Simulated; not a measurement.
**Structures of SbAs: which is lowest?**

Plane-wave DFT with scalar-relativistic PAW potentials, cutoff 500 eV, Γ-centred meshes chosen by cell and gap, Gaussian smearing with energies taken to zero width. Every cell was relaxed (cell and atoms) in a run of its own, within the symmetry of its start. Functional: r2SCAN.

Relaxed structures (starts from databases or built by putting these elements on another compound's sites):
A. R-3m, 2 atoms in the computed cell, a = 4.099 Å, c = 10.076 Å; sites (symmetry × multiplicity) Sb -3m × 3, As -3m × 3; start: database
B. R3m, 2 atoms in the computed cell, a = 4.065 Å, c = 11.160 Å; sites (symmetry × multiplicity) Sb 3m × 3, As 3m × 3; start: database
C. F-43m, 2 atoms in the computed cell, a = 6.488 Å; sites (symmetry × multiplicity) Sb -43m × 4, As -43m × 4; start: built

Question: Rank them by energy. Could pressure change the order?

Answer:
```tsv
structure	group	E − E(lowest) (meV/atom)	V (Å³/atom)	gap on mesh (eV)
B	R3m	0.0	26.61	0.00
A	R-3m	86	24.44	0.00
C	F-43m	374	34.14	0.00
```

B is lowest, 86 meV/atom under A. A is denser by 2.18 Å³/atom, so pressure favours it: ΔE/ΔV, with ΔE in eV and 1 eV/Å³ = 160.2 GPa, gives about 6 GPa for equal enthalpy if both cells were rigid, a rough figure since the two compress differently. Other structures may lie lower than all of these, and vibrations aren't counted.

Spin-orbit coupling is left out, which matters for the bands of heavy elements.

Run times: 3 timed runs behind this (r2SCAN cell relaxation; inputs of 2 atoms) took 32 s to 3.9 min of wall time each, on one thread of AMD EPYC 9R45 (Zen 5) or Arm Neoverse V1 (where recorded). Some hosts were shared with other jobs. The program was a development build.
